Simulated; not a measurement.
Input file:

```yaml
crystal:
  lattice:
    - [2.079310908, 1.2004907125, 7.015746726]
    - [-2.079310908, 1.2004907125, 7.015746726]
    - [0.0, -2.400981425, 7.015746726]
  atoms:
    - { symbol: Zn, position: [0.5028547952, 0.5028547952, 0.5028547952] }
    - { symbol: Cd, position: [-0.0005917707, -0.0005917707, -0.0005917707] }
    - { symbol: Se, position: [0.1263063783, 0.1263063783, 0.1263063783] }
    - { symbol: Se, position: [0.6214305972, 0.6214305972, 0.6214305972] }
basis:
  ecutwfc: 420
kpoints:
  mp_grid: { grid: [12, 12, 12] }
hamiltonian:
  xc: pbe
scf:
  occupations: { method: gaussian, width: 0.05 }
output:
  forces: true
  stress: true
  eigenvalues: true
```

Command:
```bash
dft run input.yaml --threads 1 --pin off --max-ram 1331MiB --backend cpu --events-out ev --progress --plain --runs-dir out
```

Level of theory: DFT PBE, scalar-relativistic, plane waves, PAW.

Abridged output:

```
Pseudopotentials: kind: paw
Pseudopotential: Zn, paw, valence charge 12, recommended cutoff 420 eV (normal)
Pseudopotential: Cd, paw, valence charge 20, recommended cutoff 420 eV (normal)
Pseudopotential: Se, paw, valence charge 16, recommended cutoff 420 eV (normal)
Functional definition: PBE
Crystal: 4 atoms, lattice volume = 105.076 Å³
Basis set: ecut = 420 eV, 2021 PW (Γ), FFT grids on a1−a3, a2−a3, a3, exchange–correlation on 60×60×100 points (8 copies of the dense FFT grid, shifted against one another)
Bands: 39, of which v1, the nominal top of the filled ones, is band 32 counted from 1 (31 counted from 0)
Symmetry: 6 space group operations
Space group: R3m (ITA 160), of the structure as read, at distance tolerance 4.7e-5 Å
k-points: 189 of 1728 (time reversal used)
Initial density: superposition of atomic densities (neutral atoms: chi_scale 0, normalization atom), corrected by the library's trained network
Initial wavefunctions: pseudopotential atomic-orbital guess
Functional: x = pbe(κ = 0.804, μ = 0.21951497), c = pbe(β = 0.06672455)
SCF iter   1: F=—  HF=-22514.163733 eV  |F-HF|=—  |Δ(HF+E_count)|=         —  Δρ=9.09e-4  dr2=1.71e-3  ethr=1.77e-3  ⟨swp⟩=6.5  Hψ=28090  notcnv=0  defer=25
SCF iter   2: F=—  HF=-22514.164590 eV  |F-HF|=—  |Δ(HF+E_count)|=   8.57e-4  Δρ=5.49e-4  dr2=5.35e-4  ethr=2.66e-6  ⟨swp⟩=2.0  Hψ=12776  notcnv=0  defer=57
SCF iter   3: F=—  HF=-22514.164649 eV  |F-HF|=—  |Δ(HF+E_count)|=   5.87e-5  Δρ=3.22e-4  dr2=7.01e-5  ethr=8.36e-7  ⟨swp⟩=2.0  Hψ=10365  notcnv=0
automatic band count: iteration 3 solves 38 bands in place of 39: the levels show a gap, and the empty bands left out lie too high to hold charge; the band table lists the bands solved (type scf.n_extra_bands for more)
SCF iter   4: F=—  HF=-22514.164651 eV  |F-HF|=—  |Δ(HF+E_count)|=   2.41e-6  Δρ=1.36e-4  dr2=2.12e-5  ethr=1.10e-7  ⟨swp⟩=2.0  Hψ=9918  notcnv=0
SCF iter   5: F=—  HF=-22514.164659 eV  |F-HF|=—  |Δ(HF+E_count)|=   7.75e-6  Δρ=7.46e-5  dr2=6.94e-6  ethr=3.32e-8  ⟨swp⟩=2.0  Hψ=8987  notcnv=0
SCF iter   6: F=—  HF=-22514.164668 eV  |F-HF|=—  |Δ(HF+E_count)|=   9.39e-6  Δρ=3.56e-5  dr2=1.36e-6  ethr=1.08e-8  ⟨swp⟩=2.0  Hψ=10337  notcnv=0
SCF iter   7: F=—  HF=-22514.164670 eV  |F-HF|=—  |Δ(HF+E_count)|=   1.57e-6  Δρ=1.07e-5  dr2=1.28e-7  ethr=2.12e-9  ⟨swp⟩=2.0  Hψ=12822  notcnv=0
SCF iter   8: F=-22514.164670 eV  HF=-22514.164670 eV  |F-HF|=8.32e-9  |Δ(HF+E_count)|=   1.67e-7  Δρ=3.36e-6  dr2=1.11e-8  ethr=1.56e-10  ⟨swp⟩=6.4  Hψ=28804  notcnv=0
SCF 1 converged in 8 iterations: F = -22514.164670 eV  dr2 = 1.11e-8
SCF converged after 8 iterations
Free energy (F): -22514.164670 eV
Harris-Foulkes:  -22514.164670 eV  (|F-HF|=8.32e-9)
Internal energy: -22514.164670 eV  (E = F + TS)
E sigma→0 (E₀):  -22514.164670 eV
Fermi energy:    7.135101 eV
--- Per-component energies (eV) ---
  E_band       = -1295.467344
  E_kinetic    = 872.647914
  E_local      = -10992.627070  (includes V_loc(G=0)·N_el)
  E_nonlocal   = -543.066752
  E_hartree    = 5168.924651
  E_xc         = -521.693376
  E_vxc        = -469.084999  (∫ρ·V_xc dr)
  E_paw        = -9735.043953  (= ΣΔE_a)
  E_vpaw       = -501.188148  (= ΣTr[D̂ρ^β])
  E_aug_tail   = -0.001510  (compensation charges beyond the density's cutoff)
  E_ewald      = -6763.304574
  E_smearing   =  0.000000  (= −TS)
--- Forces (eV/Å), atoms counted from 1 ---
  atom   1  Zn     0.00000000     0.00000000    -0.29975105
  atom   2  Cd     0.00000000     0.00000000     0.40345810
  atom   3  Se     0.00000000     0.00000000     0.52040502
  atom   4  Se     0.00000000     0.00000000    -0.62411286
--- Stress (GPa, compression-positive) ---
        1.722184       0.000000       0.000000
        0.000000       1.722184       0.000000
        0.000000       0.000000      -0.521748
  P = ⅓ Tr σ = 0.9742 GPa (9.742 kbar)
--- Band table (eV; the first three rows and the last of 189) ---
  k-point 0: bands = ["-94.9342", "-56.0070", "-56.0070", "-56.0001", "-40.0041", "-39.9986", "-39.9986", "-39.9872", "-39.9872", "-39.9339", "-39.9310", "-39.9310", "-39.9266", "-39.9266", "-6.0304", "-5.4546", "-1.2532", "-1.2532", "-0.9718", "-0.8725", "-0.8725", "0.5384", "0.5384", "0.6799", "0.7406", "0.7406", "2.0564", "6.0611", "6.0611", "6.5918", "6.7939", "6.7939", "7.4736", "9.3466", "12.3767", "12.6897", "12.6897", "13.3796"]
  k-point 1: bands = ["-94.9342", "-56.0070", "-56.0070", "-56.0001", "-40.0041", "-39.9986", "-39.9986", "-39.9872", "-39.9872", "-39.9339", "-39.9310", "-39.9310", "-39.9266", "-39.9265", "-6.0033", "-5.4374", "-1.2417", "-1.2392", "-0.9679", "-0.8721", "-0.8721", "0.5412", "0.5441", "0.6812", "0.7394", "0.7408", "2.1108", "5.7137", "6.0005", "6.1299", "6.5392", "6.6955", "8.0940", "9.7019", "12.3785", "12.6170", "12.8339", "13.0745"]
  k-point 2: bands = ["-94.9342", "-56.0071", "-56.0070", "-56.0001", "-40.0041", "-39.9986", "-39.9986", "-39.9872", "-39.9871", "-39.9339", "-39.9310", "-39.9310", "-39.9266", "-39.9265", "-5.9281", "-5.3898", "-1.2109", "-1.1971", "-0.9599", "-0.8700", "-0.8654", "0.5505", "0.5592", "0.6860", "0.7380", "0.7420", "2.2595", "5.0115", "5.2339", "5.8450", "6.3363", "6.4413", "8.8816", "10.3734", "11.9918", "12.6357", "13.0285", "13.2047"]
  k-point 188: bands = ["-94.9342", "-56.0070", "-56.0070", "-56.0001", "-40.0041", "-39.9986", "-39.9986", "-39.9872", "-39.9872", "-39.9339", "-39.9310", "-39.9310", "-39.9266", "-39.9266", "-5.9169", "-5.5853", "-1.2524", "-1.2524", "-1.0697", "-0.8712", "-0.8712", "0.5196", "0.5343", "0.5343", "0.7394", "0.7394", "3.7055", "3.9577", "6.3361", "6.3361", "6.4632", "6.4632", "9.0934", "9.4278", "12.3693", "13.0569", "13.0569", "13.1461"]
```

The run converged.

Time and hardware: the PBE single point behind this (4 atoms in its input) needed 30 s (wall time) on one thread (processor not recorded). The program was a development build.
